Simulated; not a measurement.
**How much do the gradients of BP with Be replacing B depend on the method?**

Cell: a supercell of BP (zinc blende type, F-43m) built from an entry of the Crystallography Open Database (COD), with the ions relaxed around the defect (PBE).

```cif
data_BeB26P27
_symmetry_space_group_name_H-M 'F-43m'
_symmetry_Int_Tables_number 216
_cell_length_a 13.6140
_cell_length_b 13.6140
_cell_length_c 13.6140
_cell_angle_alpha 90.000
_cell_angle_beta 90.000
_cell_angle_gamma 90.000
loop_
_atom_site_label
_atom_site_type_symbol
_atom_site_symmetry_multiplicity
_atom_site_Wyckoff_symbol
_atom_site_fract_x
_atom_site_fract_y
_atom_site_fract_z
Be Be 4 a 0.0000 0.0000 0.0000
B2 B 48 h 0.1673 0.9991 0.1673
B5 B 16 e 0.3332 0.8332 0.1668
B9 B 16 e 0.6665 0.6665 0.3335
B15 B 24 f 0.5000 0.6667 0.5000
P28 P 16 e 0.0857 0.9143 0.0857
P29 P 24 g 0.2500 0.9174 0.2500
P33 P 48 h 0.5833 0.7504 0.4167
P41 P 16 e 0.4166 0.5834 0.4166
P54 P 4 c 0.7500 0.2500 0.7500
```

One atom of each set is listed; the run and its k-mesh use a cell of 54 atoms with edges of 9.63, 9.63, 9.63 Å.

First run. The numbers come from a DFT calculation (PBE, plane waves and PAW, scalar-relativistic, 420 eV cutoff, Γ-centred 3×3×3 k-points, Fermi–Dirac smearing 0.01 eV, cell charge -1).

```json
{"site": "Be", "V_zz (10²¹ V/m²)": "0.00", "η": "–"}
{"site": "B2", "V_zz (10²¹ V/m²)": "-0.23", "η": "0.65"}
{"site": "B5", "V_zz (10²¹ V/m²)": "0.036", "η": "0.00"}
{"site": "B9", "V_zz (10²¹ V/m²)": "0.048", "η": "0.00"}
{"site": "B15", "V_zz (10²¹ V/m²)": "-0.025", "η": "0.90"}
{"site": "P28", "V_zz (10²¹ V/m²)": "-6.79", "η": "0.00"}
{"site": "P29", "V_zz (10²¹ V/m²)": "-0.93", "η": "0.99"}
{"site": "P33", "V_zz (10²¹ V/m²)": "0.28", "η": "0.39"}
{"site": "P41", "V_zz (10²¹ V/m²)": "-0.12", "η": "0.00"}
```

Second run. The same atoms and settings, except that the functional is r2SCAN and the cutoff is 500 eV.

Q: Given the first result, estimate the second.

A: 

| site | V_zz | η | change of V_zz |
| --- | --- | --- | --- |
| Be | 0.00 | – | 0.00 |
| B2 | -0.23 | 0.67 | 0.00 |
| B5 | 0.037 | 0.00 | 0.00 |
| B9 | 0.049 | 0.00 | 0.00 |
| B15 | -0.026 | 0.89 | 0.00 |
| P28 | -7.00 | 0.00 | -0.21 |
| P29 | 0.92 | 0.98 | – |
| P33 | 0.29 | 0.43 | +0.01 |
| P41 | -0.13 | 0.00 | -0.01 |

The largest change of V_zz along a kept axis is on P28, from -6.79 to -7.00. In per cent, |V_zz| changes by +3 on P (all sites that start above 0.5, bar those whose gradient vanishes or changes sign or whose main axis turns by over 40°). On P29 the largest principal value lies along another axis in the second run, so the two V_zz can't be compared directly. Other sites without a gradient aren't listed.

The defect repeats with the cell of 54 atoms, so it feels its images: sites between two images don't show the values beside a lone defect, and zeros or small values of η there can come from the images' arrangement. The relaxation keeps the site symmetry -43m of the start, so the impurity can't leave its site; a start off the site could end lower. A uniform background compensates the cell's charge.

Of two timed runs behind this (inputs of 54 atoms), the shorter took 2.8 min of wall time and the longer 3 min, on one thread of Arm Neoverse V1. Launch command: `dft run input.yaml --threads 1 --pin off --max-ram 3072MiB --backend cpu --events-out ev --progress --plain --runs-dir out`. The hosts were shared, so the times are rough. The program was a development build.
